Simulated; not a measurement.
**Calculated electric field gradients for KCdCO₃F**

The cell is a refined structure from the COD whose atoms were relaxed with PBE, the cell held.

```yaml
crystal:
  lattice:
    - [5.13240, 0.00000, 0.00000]
    - [-2.56620, 4.44479, 0.00000]
    - [0.00000, 0.00000, 4.43240]
  atoms:
    - { symbol: K, position: [0.00000, 0.00000, 0.00000] }
    - { symbol: Cd, position: [0.66667, 0.33333, 0.50000] }
    - { symbol: C, position: [0.33333, 0.66667, 0.50000] }
    - { symbol: O, position: [0.18791, 0.37581, 0.50000] }
    - { symbol: O, position: [0.18791, 0.81209, 0.50000] }
    - { symbol: O, position: [0.62419, 0.81209, 0.50000] }
    - { symbol: F, position: [0.66667, 0.33333, 0.00000] }
```

Atom numbers follow the list; atoms alike are taken as one site, whose name carries the number of the first.

The numbers come from a DFT calculation (PBE, plane waves and PAW, scalar-relativistic, 420 eV cutoff, Γ-centred 5×5×5 k-points, Fermi–Dirac smearing 0.02 eV).

V_zz is the principal component of the electric field gradient with the largest magnitude, η = (V_xx − V_yy)/V_zz and C_Q = eQV_zz/h. Directions are in the Cartesian axes of the cell vectors above, for the atom listed; none is given where the gradient is under 0.02 or η is above 0.95.

Question: What field gradients does the calculation give at each kind of site?

Answer: 

```tsv
site	first atom	first shell	V_zz (10²¹ V/m²)	η	direction of V_zz (x, y, z)
K	1	6 O at 2.78 Å, 3 F at 2.96 Å	-2.56	0.00	0.00 0.00 1.00
Cd	2	2 F at 2.22 Å, 6 O at 2.57 Å	-3.97	0.00	0.00 0.00 1.00
C	3	3 O at 1.29 Å	2.62	0.00	0.00 0.00 1.00
O	4	1 C at 1.29 Å; also 2 Cd at 2.57 Å, 2 K at 2.78 Å	10.53	0.52	0.00 1.00 0.00
F	7	2 Cd at 2.22 Å, angle 180°; also 3 K at 2.96 Å	10.76	0.00	0.00 0.00 1.00
```

An axis of threefold or higher order runs through K, Cd, C and F, so V_zz lies along it and η is zero. At O V_zz points along its bond to C (within 1°).

Without spin–orbit coupling (the program notes it for Cd) the gradients can shift by some per cent, and by up to a factor of two, as the program warns. The database entry as given showed forces above 3 eV/Å or a pressure above 30 GPa, though relaxing it moves no atom far.

Run time: the run behind this (7 atoms in its input) took 30 s (wall time) on one thread of Arm Neoverse V1, with a peak memory of 0.41 GiB. Command: `dft run input.yaml --threads 1 --pin off --max-ram 3072MiB --backend cpu --events-out ev --progress --plain --runs-dir out`. The host was shared, so the time is rough. The program was a development build.
